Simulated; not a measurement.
The geometry is COD entry 1523128, unchecked; take it as a test cell. The listed cell was then made from it by scaling, straining or moving an atom.

Li3Pb: DFT, PBEsol, PAW with the program's default frozen-core files, scalar-relativistic. What sets it apart from a plain run of this crystal: volume scaled by 0.99.

Command: `dft run input.yaml --threads 1 --pin off --max-ram 4096MiB --backend cpu --events-out ev --progress --plain --runs-dir out` The run took 6.8 s on 1 thread of Arm Neoverse V1, on a shared host, peak memory 0.41 GiB.

```yaml
crystal:
  lattice:
    - [0.0, 3.3323176422, 3.3323176422]
    - [3.3323176422, 0.0, 3.3323176422]
    - [3.3323176422, 3.3323176422, 0.0]
  atoms:
    - { symbol: Li, position: [0.5, 0.5, 0.5] }
    - { symbol: Li, position: [0.25, 0.25, 0.25] }
    - { symbol: Li, position: [0.75, 0.75, 0.75] }
    - { symbol: Pb, position: [0.0, 0.0, 0.0] }
kpoints:
  mp_grid: { grid: [11, 11, 11] }
scf:
  occupations: { method: fermi_dirac, width: 0.05 }
hamiltonian:
  xc: pbesol
  pseudopotentials: { kind: paw }
output:
  forces: true
  stress: true
  eigenvalues: true
  efg: { contact_densities: true }
```

Output:

```
Pb: output.efg is read without spin–orbit coupling, which moves field gradients at and beside such atoms by some per cent and up to a factor of two; PAW files take it under magnetization.noncollinear and magnetization.spin_orbit
Engine: dft
Pseudopotentials: kind: paw
Pseudopotential: Li, paw, valence charge 3, recommended cutoff 420 eV (normal)
Pseudopotential: Pb, paw, valence charge 14, recommended cutoff 420 eV (normal)
Functional definition: PBEsol
  exchange = pbesol_x
  correlation = pbesol_c
Crystal: 4 atoms, lattice volume = 74.006 Å³
Basis set: ecut = 420 eV, 1459 PW (Γ), exchange–correlation on 64×64×64 points (8 copies of the dense FFT grid, shifted against one another)
Bands: 16, of which v1, the nominal top of the filled ones, is band 12 counted from 1 (11 counted from 0)
Symmetry: 48 space group operations
Space group: Fm-3m (ITA 225), of the structure as read, at distance tolerance 4.2e-5 Å
k-points: 56 of 1331
Non-local potential: Li, projectors of the file, l = 0: 3, l = 1: 2, l = 2: 1
Non-local potential: Pb, projectors of the file, l = 0: 2, l = 1: 2, l = 2: 2, l = 3: 2
PAW form: soft (Blöchl's): semilocal exchange-correlation on the pseudo side does not see the compensation charge
PAW frozen core: Pb, regenerated for the run's functional, and the local potential with it (the file was generated under x = pbe(κ = 0.804, μ = 0.2195149727645171), c = pbe(β = 0.06672455060314922))
PAW one-centre angular grid: Li, 110 points (default); XC on 64 Gauss nodes
PAW one-centre angular grid: Pb, 590 points (default); XC on 64 Gauss nodes
Initial density: superposition of atomic densities (neutral atoms: chi_scale 0, normalization atom), corrected by the library's trained network
Initial wavefunctions: pseudopotential atomic-orbital guess
Functional: x = pbesol(κ = 0.804, μ = 0.12345679012345678), c = pbesol(β = 0.046)
SCF iter   1: F=—  HF=-12365.323714 eV  |F-HF|=—  |Δ(HF+E_count)|=         —  Δρ=1.96e-3  dr2=1.37e-3  ethr=1.77e-3  ⟨swp⟩=6.0  Hψ=4635  notcnv=0
preconditioner: auto → Kerker (q_TF=auto, 2.245 Å⁻¹)  [metal: Δε(μ)=0.077 eV  Ē_g=14.783 eV  σ=0.050 eV  W_gap=0.34  n_scr=14 (ndim 8)  ℏωp=17.8 eV  f_vac=0.000  D(μ)=1.15/eV (n_scr^D=8)]
SCF iter   2: F=—  HF=-12365.321537 eV  |F-HF|=—  |Δ(HF+E_count)|=   2.18e-3  Δρ=1.03e-3  dr2=3.39e-4  ethr=5.95e-6  ⟨swp⟩=2.0  Hψ=1935  notcnv=0
SCF iter   3: F=—  HF=-12365.321242 eV  |F-HF|=—  |Δ(HF+E_count)|=   2.94e-4  Δρ=1.48e-4  dr2=1.71e-5  ethr=1.47e-6  ⟨swp⟩=2.0  Hψ=1458  notcnv=0
SCF iter   4: F=—  HF=-12365.321238 eV  |F-HF|=—  |Δ(HF+E_count)|=   4.23e-6  Δρ=7.99e-5  dr2=4.79e-6  ethr=7.42e-8  ⟨swp⟩=2.8  Hψ=1347  notcnv=0
SCF iter   5: F=—  HF=-12365.321239 eV  |F-HF|=—  |Δ(HF+E_count)|=   3.28e-7  Δρ=1.95e-5  dr2=7.47e-7  ethr=2.08e-8  ⟨swp⟩=2.6  Hψ=1333  notcnv=0
SCF iter   6: F=—  HF=-12365.321238 eV  |F-HF|=—  |Δ(HF+E_count)|=   3.32e-7  Δρ=6.99e-6  dr2=1.05e-7  ethr=3.25e-9  ⟨swp⟩=2.7  Hψ=1346  notcnv=0
SCF iter   7: F=-12365.321238 eV  HF=-12365.321238 eV  |F-HF|=1.44e-9  |Δ(HF+E_count)|=   4.31e-8  Δρ=1.34e-6  dr2=2.00e-9  ethr=4.35e-10  ⟨swp⟩=4.7  Hψ=2702  notcnv=0
SCF 1 converged in 7 iterations: F = -12365.321238 eV  dr2 = 2.00e-9
  greatest PAW one-centre occupation: 1.000 electrons in one spin orbital (limit 2), on the Li atom at site 2 (counted from 0), in its partial waves of l = 0
SCF converged after 7 iterations
Free energy (F): -12365.321238 eV
Harris-Foulkes:  -12365.321238 eV  (|F-HF|=1.44e-9)
Internal energy: -12365.311103 eV  (E = F + TS)
E sigma→0 (E₀):  -12365.316171 eV
Entropy (-TS):   -0.010135 eV (-2.534 meV/atom)
Fermi energy:    5.380455 eV
--- Per-component energies (eV) ---
  E_band       = -335.087945
  E_kinetic    = 357.552241
  E_local      = -1616.302456  (includes V_loc(G=0)·N_el)
  E_nonlocal   = 251.897557
  E_hartree    = 610.830266
  E_xc         = -249.980064
  E_vxc        = -173.244693  (∫ρ·V_xc dr)
  E_paw        = -10318.032670  (= ΣΔE_a)
  E_vpaw       = -376.652528  (= ΣTr[D̂ρ^β])
  E_aug_tail   = 0.000102  (compensation charges beyond the density's cutoff)
  E_ewald      = -1401.338197
  E_core_change = 0.062117  (= ΣΔE_core)
  E_smearing   = -0.010135  (= −TS)
  E_closure    = -0.000000  (closes the sum)
  Σ components = -12365.321238   (vs F -12365.321238, Δ=0.00e0)
--- Forces (eV/Å), atoms counted from 1 ---
  atom   1  Li     0.00000000    -0.00000000     0.00000000
  atom   2  Li     0.00000000    -0.00000000     0.00000000
  atom   3  Li     0.00000000     0.00000000     0.00000000
  atom   4  Pb    -0.00000000     0.00000000     0.00000000
  max |Σ_I F_I| component: 1.04e-17 eV/Å
--- Stress (GPa, compression-positive) ---
       -0.537984      -0.000000      -0.000000
        0.000000      -0.537984       0.000000
        0.000000       0.000000      -0.537984
  P = ⅓ Tr σ = -0.5380 GPa (-5.380 kbar)
--- PAW observables at the nuclei: V_zz in 10²¹ V/m², potentials from the cell's mean, atoms counted from 1 ---
  atom   1  Li V_zz =    +0.000000   η = 0.0000   by run symmetry: forbidden
            electrostatic potential = -167.144334 V   contact ρ = 93.008613 e/Å³
  atom   2  Li V_zz =    -0.000000   η = 0.0000   by run symmetry: forbidden
            electrostatic potential = -167.736106 V   contact ρ = 93.111904 e/Å³
  atom   3  Li V_zz =    -0.000000   η = 0.0000   by run symmetry: forbidden
            electrostatic potential = -167.736106 V   contact ρ = 93.111904 e/Å³
  atom   4  Pb V_zz =    +0.000000   η = 0.0000   by run symmetry: forbidden
            electrostatic potential = -17474.310672 V   contact ρ = 16511365.623515 e/Å³
--- Band table (eV; the first three rows and the last of 56) ---
  k-point 0: bands = ["-40.4530", "-39.9659", "-39.9586", "-10.8349", "-10.8349", "-10.8349", "-10.7952", "-10.7952", "-3.4849", "6.6763", "6.6763", "6.6763", "7.7813", "8.9014", "8.9014", "8.9014"]
  k-point 1: bands = ["-40.4530", "-39.9657", "-39.9587", "-10.8341", "-10.8339", "-10.8339", "-10.7952", "-10.7952", "-3.4406", "5.7803", "6.5589", "6.5589", "8.0993", "9.1082", "9.1082", "9.5711"]
  k-point 2: bands = ["-40.4528", "-39.9653", "-39.9592", "-10.8317", "-10.8313", "-10.8313", "-10.7952", "-10.7952", "-3.3148", "4.5603", "6.3206", "6.3206", "8.1368", "9.1967", "9.1967", "10.1337"]
  k-point 55: bands = ["-40.4523", "-39.9626", "-39.9623", "-10.8244", "-10.8205", "-10.8098", "-10.8010", "-10.7909", "-2.5202", "3.2192", "3.2275", "3.8763", "8.3292", "9.7692", "10.7428", "11.1567"]
```
